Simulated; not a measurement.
How much does the functional matter for the cell of Ag3Sb?

The starting cell is an entry of the Crystallography Open Database (1940):

```
Ag Sb
1.0
     2.99000    0.00000    0.00000
     0.00000    4.82000    0.00000
     0.00000    0.00000    5.22500
Ag Sb
3 1
Direct
  0.50000 0.00000 0.50000
  0.00000 0.50000 0.35000
  0.50000 0.50000 0.83000
  0.00000 0.00000 0.00000
```

Atoms and cell were relaxed at zero pressure with plane-wave PAW DFT (one set of PAW datasets, made under PBE, for all functionals; 420 eV, r2SCAN 500 eV; 10×7×6 Γ-centred mesh, fermi-dirac occupations of width 0.100 eV; no spin polarisation, no spin-orbit coupling, no dispersion correction), keeping the symmetry (Pmm2, No. 25).

Which functional gives the smallest cell, and how wide is the spread?

The relaxed conventional cells:

```
functional  a (Å)  b (Å)  c (Å)  volume (Å³/atom)  formation energy (eV/atom)
       LDA  3.064  4.664  5.092             18.19                       0.091
    PBEsol  3.092  4.728  5.157             18.84                       0.072
       PBE  3.155  4.825  5.291             20.14                       0.072
    r2SCAN  3.114  4.752  5.329             19.71                       0.114
 the entry  2.990  4.820  5.225             18.83                           –
```

LDA gives the smallest volume and PBE the largest, 10.7 % more, the usual order, since LDA overbinds and PBE's gradient terms loosen the lattice. Against the entry's volume: LDA -3.4 %, PBEsol +0.1 %, PBE +7.0 %, r2SCAN +4.7 %. No verdict is drawn from this: the entry is old or was flagged in a check, so the entry may be off as well as the functionals. The formation energies span 0.04 eV an atom.

Caveats: each relaxation keeps the start's symmetry, so a distorted cell may lie lower; computed cells are at 0 K with fixed nuclei, while the entry holds thermal expansion, often some tenths of a per cent in volume and more in soft crystals; an old entry, and the compound itself may be in doubt; the relaxed cell lies far from the entry, by an error of the functional or of the entry; all formation energies are positive, so the entry may not be the true structure of this compound; formation energies are at zero smearing against the elements' usual phases under the same functional, gases as free molecules, uncorrected.

Cost: 5 timed runs behind this (inputs of 4 atoms) took 68 s to 3.2 min of wall time each (median 89 s), on 2 threads of Intel Xeon Platinum 8259CL (Skylake/Cascade Lake). Launch command: `dft run input.yaml --threads 2 --pin off --max-ram 5632MiB --backend cpu --events-out ev --progress --plain --runs-dir out`. The hosts were shared with other jobs. The program was a development build.
